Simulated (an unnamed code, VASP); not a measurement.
**Two plane-wave programs on CdSe**

```
Cd Se
1.0
     0.00000    3.09808    3.09808
     3.09808    0.00000    3.09808
     3.09808    3.09808    0.00000
Cd Se
1 1
Direct
  0.00000 0.00000 0.00000
  0.75000 0.75000 0.75000
```

Measurements of this composition are mostly on another form, of space group No. 186.

Alike in both runs: functional PBE; k mesh 10 × 10 × 10; occupations gaussian, width 0.02 eV; no spin polarisation.

The unnamed code relaxed the structure, and its values are those at the end. VASP's run is a single point on that final structure, the one shown.

|  | VASP | unnamed code |
| --- | --- | --- |
| version | VASP 6.6.1 | unnamed code |
| potentials or method | VASP PAW PBE potentials, release 64 (Cd, Se) | scalar-relativistic, plane waves, norm-conserving pseudopotentials |
| plane-wave cutoff (eV) | 520 | 1170 |
| valence electrons in the cell | 18 | 36 |

The unnamed code gave:

| Quantity | Value |
| --- | --- |
| gap on the k mesh at the Fermi level (eV) | 0.49 |
| least direct gap on the mesh (eV) | 0.49 |
| pressure (GPa) | 0.0 |

Problem. Estimate VASP's values.

Solution. gap on the k mesh at the Fermi level (eV): 0.49; least direct gap on the mesh (eV): 0.49; pressure (GPa): 0.2.

With one functional, cell and mesh, what is left measures potentials, basis and numerics. The two sets of potentials don't hold the same shells in valence.

PBE gaps usually lie below the measured ones, often by a third to a half.

Cost of the runs:

- unnamed code: 105 s of wall time on 1 thread of an Intel Xeon at 2.7 GHz, started by `dft run input.yaml --threads 1 --pin off --max-ram 3072MiB --backend cpu --events-out ev --progress --plain --runs-dir out`.

Each run was timed once on a shared host, so it is rough. The unnamed code's time covers its whole relaxation, of 4 steps. The unnamed code was a development build. These times show the scale of the cost.
